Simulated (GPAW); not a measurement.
# AlCo: relaxation of cell and atoms with revPBE

The system is AlCo.

```
Co Al
1.0
     2.81940    0.00000    0.00000
     0.00000    2.81940    0.00000
     0.00000    0.00000    2.81940
Co Al
1 1
Direct
  0.50000 0.50000 0.50000
  0.00000 0.00000 0.00000
```

The cell is a database's computed one.

```yaml
Program: GPAW 26.7.0
Task: relaxation of cell and atoms
Functional: revPBE
Potentials_or_basis: the program's PAW data sets (release 1.2.1) made for this functional
Cutoff: 600 eV
Basis: pw
k_mesh: 8 × 8 × 8
Occupations: fermi-dirac, width 0.05 eV
Spin: collinear spin, ferromagnetic start
Starting_moments: "[2.0, 0.0] μB"
Maxiter: 150
Optimizer: BFGS
Fmax: 0.02 eV/Å
Max_steps: 60
```

- Relaxed volume: 11.83 Å³/atom
- Relaxed cell: a = 2.871 Å, b = 2.871 Å, c = 2.871 Å, α = 90.00°, β = 90.00°, γ = 90.00°
- Space group after relaxing (to 0.05 Å): Pm-3m (No. 221)
- Energy gained by relaxing: 22.6 meV/atom
- Ionic steps: 4
- Pressure after relaxing: 0.0 GPa
- Band gap on the k mesh: none (metal or under the smearing width)
- Net moment: 0.00 μB per cell

The path:
| step | energy change (eV) | largest force (eV/Å) | pressure (GPa) | volume (Å³) |
| --- | --- | --- | --- | --- |
| 1 | 0.0000 | 0.0000 | 10.70 | 22.41 |
| 2 | -0.0220 | 0.0000 | 7.31 | 22.77 |
| 3 | -0.0451 | 0.0000 | 0.40 | 23.62 |
| 4 | -0.0452 | 0.0000 | 0.01 | 23.67 |

Final structure:
```cif
data_structure
_symmetry_space_group_name_H-M 'P 1'
_symmetry_Int_Tables_number 1
_cell_length_a 2.8712
_cell_length_b 2.8712
_cell_length_c 2.8712
_cell_angle_alpha 90.000
_cell_angle_beta 90.000
_cell_angle_gamma 90.000
_cell_volume 23.67
loop_
_atom_site_label
_atom_site_type_symbol
_atom_site_fract_x
_atom_site_fract_y
_atom_site_fract_z
_atom_site_occupancy
Co1 Co 0.50000 0.50000 0.50000 1
Al1 Al 0.00000 0.00000 0.00000 1
```

Levels at points of the mesh, in eV from the Fermi level:
Spin up:
| k point | band 3 | band 4 | band 5 | band 6 | band 7 | band 8 | band 9 | band 10 |
| --- | --- | --- | --- | --- | --- | --- | --- | --- |
| (0.00, 0.00, 0.00) | -2.87 | -0.80 | -0.80 | -0.80 | 5.85 | 5.85 | 5.85 | 8.63 |
| (0.50, 0.00, 0.00) | -2.29 | -1.66 | -1.66 | -0.69 | 0.18 | 8.34 | 10.46 | 10.46 |
| (0.50, 0.50, 0.00) | -2.70 | -2.70 | -1.45 | -1.45 | -0.21 | 2.35 | 3.38 | 12.58 |
| (0.50, 0.50, 0.50) | -3.85 | -0.18 | -0.18 | 2.32 | 2.32 | 2.32 | 3.99 | 5.23 |
Spin down:
| k point | band 4 | band 5 | band 6 | band 7 | band 8 | band 9 |
| --- | --- | --- | --- | --- | --- | --- |
| (0.00, 0.00, 0.00) | -0.80 | -0.80 | -0.80 | 5.85 | 5.85 | 5.85 |
| (0.50, 0.00, 0.00) | -1.66 | -1.66 | -0.69 | 0.18 | 8.34 | 10.46 |
| (0.50, 0.50, 0.00) | -2.70 | -1.45 | -1.45 | -0.21 | 2.35 | 3.38 |
| (0.50, 0.50, 0.50) | -0.18 | -0.18 | 2.32 | 2.32 | 2.32 | 3.99 |

Wall time 57 s on 1 thread of Arm Neoverse V2, with other jobs on the host, peak memory 0.2 GiB.

Caveat: each step starts from the last one's moments, so a moment once lost doesn't come back; the starting moments collapsed, and a magnetic state may lie lower; the real-space grid changes only in steps as the cell moves.
